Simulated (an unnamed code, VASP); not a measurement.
## One calculation of AlAs, two programs

The input INCAR:

```
SYSTEM = AlAs
PREC = Accurate
ENCUT = 520
EDIFF = 1E-7
ISMEAR = 0
SIGMA = 0.1
LREAL = .False.
LASPH = .True.
NELM = 80
ALGO = Normal
ISIF = 2
LWAVE = .False.
LCHARG = .False.
GGA = PE
NBANDS = 11
```

The input KPOINTS:

```
regular mesh
0
Gamma
  14 14 14
  0 0 0
```

Contents of POSCAR:

```
AlAs
1.0
    0.0000000000      2.6682929354      2.6682929354
    2.6682929354      0.0000000000      2.6682929354
    2.6682929354      2.6682929354      0.0000000000
Al As
1 1
Direct
    0.5000000000      0.5000000000      0.5000000000
    0.0000000000      0.0000000000      0.0000000000
```

Input for the unnamed code:

```yaml
crystal:
  lattice:
    - [0.0, 2.6682929354, 2.6682929354]
    - [2.6682929354, 0.0, 2.6682929354]
    - [2.6682929354, 2.6682929354, 0.0]
  atoms:
    - { symbol: Al, position: [0.5, 0.5, 0.5] }
    - { symbol: As, position: [0.0, 0.0, 0.0] }
basis:
  ecutwfc: 420
kpoints:
  mp_grid: { grid: [14, 14, 14] }
hamiltonian:
  xc: pbe
scf:
  occupations: { method: gaussian, width: 0.1 }
output:
  forces: true
  stress: true
  eigenvalues: true
```

Alike in both runs: task single point; functional PBE; k mesh 14 × 14 × 14; occupations gaussian, width 0.1 eV; no spin polarisation.

|  | VASP | unnamed code |
| --- | --- | --- |
| version | VASP 6.6.1 | unnamed code |
| potentials or method | VASP PAW PBE potentials, release 64 (Al, As) | scalar-relativistic, plane waves, PAW |
| plane-wave cutoff (eV) | 520 | 420 |
| valence electrons in the cell | 8 | 18 |

|  | VASP | unnamed code | unnamed code less VASP |
| --- | --- | --- | --- |
| gap on the k mesh at the Fermi level (eV) | none | none | - |
| pressure (GPa) | -1.2 | -1.4 | -0.19 |

A gap of «none» marks a metal or a gap that the smearing closes. With one functional, cell and mesh, what is left measures potentials, basis and numerics. The two sets of potentials don't hold the same shells in valence.
